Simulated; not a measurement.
# A family in space group Fm-3m

Method: DFT, PBEsol, all-electron LAPW, scalar-relativistic.

All cells have space group Fm-3m and are held fixed (conventional cell and sites). Prototypes and MP cells are computed structures that needn't be known or stable phases of these compounds. Gaps are the smallest over the k mesh and a high-symmetry path; Bader charges come from PAW runs of the same cells. Semilocal functionals give too small gaps and can close them; gaps under 0.4 eV may also close off the mesh. Rows with a moment start ferromagnetic; other orders may lie lower, and can open a gap.

No spin–orbit coupling, which matters for the heavy atoms here.

Where the f shell is localised, expect the real compound to differ from this run without U.

MgS: a = 5.20 Å, b = 5.20 Å, c = 5.20 Å; Mg 4a (0.000 0.000 0.000), S 4b (0.500 0.000 0.000); 10×10×10 mesh, smearing 0.03 eV, COD 9008672, reported
SnS: a = 5.80 Å, b = 5.80 Å, c = 5.80 Å; Sn 4b (0.500 0.000 0.000), S 4a (0.000 0.000 0.000); 9×9×9 mesh, smearing 0.03 eV, COD 1537798, reported
BaS: a = 6.39 Å, b = 6.39 Å, c = 6.39 Å; Ba 4a (0.000 0.000 0.000), S 4b (0.500 0.000 0.000); 8×8×8 mesh, smearing 0.02 eV, COD 9008600, reported
GdS: a = 5.59 Å, b = 5.59 Å, c = 5.59 Å; Gd 4a (0.000 0.000 0.000), S 4b (0.500 0.000 0.000); 10×10×10 mesh, smearing 0.05 eV, MP-relaxed cell mp-510402

| compound | P (GPa) | gap (eV) | cell moment (μB) | Bader charges (e) |
| --- | --- | --- | --- | --- |
| MgS | -1.0 | 2.70 | unpolarised run | Mg +1.67, S -1.67 |
| BaS | -1.2 | 2.08 | unpolarised run | Ba +1.40, S -1.40 |
| GdS | -3.1 | none | 6.8 | Gd +1.50, S -1.50 |

Task: Predict the row of SnS (no spin polarisation).

Result: P (GPa): -1.7, gap (eV): 0.06, Bader charges (e): Sn +0.98, S -0.98.

Timing: 8 timed runs behind this (inputs of 2 atoms) took 8.8 to 71 s of wall time each (median 15 s), on one thread of Arm Neoverse V1 or Arm Neoverse V2 (where recorded). Some hosts were shared with other jobs. The program was a development build.
